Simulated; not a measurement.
## LiIn (Fd-3m): electronic heat capacity and spin susceptibility from the density of states

Computed with an electronic-structure code, DFT PBE, scalar-relativistic, plane waves, PAW.

Settings: cutoff 420 eV, Γ-centred mesh 12×12×12 on the computed 4-atom cell, Gaussian smearing of 0.10 eV; no spin polarisation.

Relaxed cell: Fd-3m, a = 6.899 Å, b = 6.899 Å, c = 6.899 Å, α = 90.00°, β = 90.00°, γ = 90.00°, 4 atoms in the primitive cell. Whether it is the stable form of this composition wasn't checked.

The density of states at the Fermi level is 0.755 states/eV in the cell of 4 atoms (2 formula units; both spins, tetrahedra on a 18×18×18 mesh).

What Sommerfeld coefficient and Pauli susceptibility does this give?

Per formula unit N(E_F) = 0.377 states/eV. γ = (π²/3) k_B² N(E_F) N_A = 2.357 mJ/(mol K²) per state/eV, so γ = 0.9 mJ/(mol K²), a mole of formula units. χ_P = μ_B² N(E_F) N_A = 3.23×10⁻⁵ emu/mol per state/eV gives 1.2×10⁻⁵ emu/mol. This is the bare band result: a measured γ of the same phase is as a rule larger by a factor 1 + λ from phonons and spin fluctuations, the spin part of χ is larger by the Stoner factor, and a measured χ also holds orbital and core terms. N(E_F) at one energy is sensitive to the mesh where the density of states has sharp peaks.

The PBE single point behind this (4 atoms in its input) needed 63 s (wall time) on one thread (processor not recorded). Command: `dft run input.yaml --threads 1 --pin off --max-ram 2560MiB --backend cpu --events-out ev --progress --plain --runs-dir out`. The program was a development build.
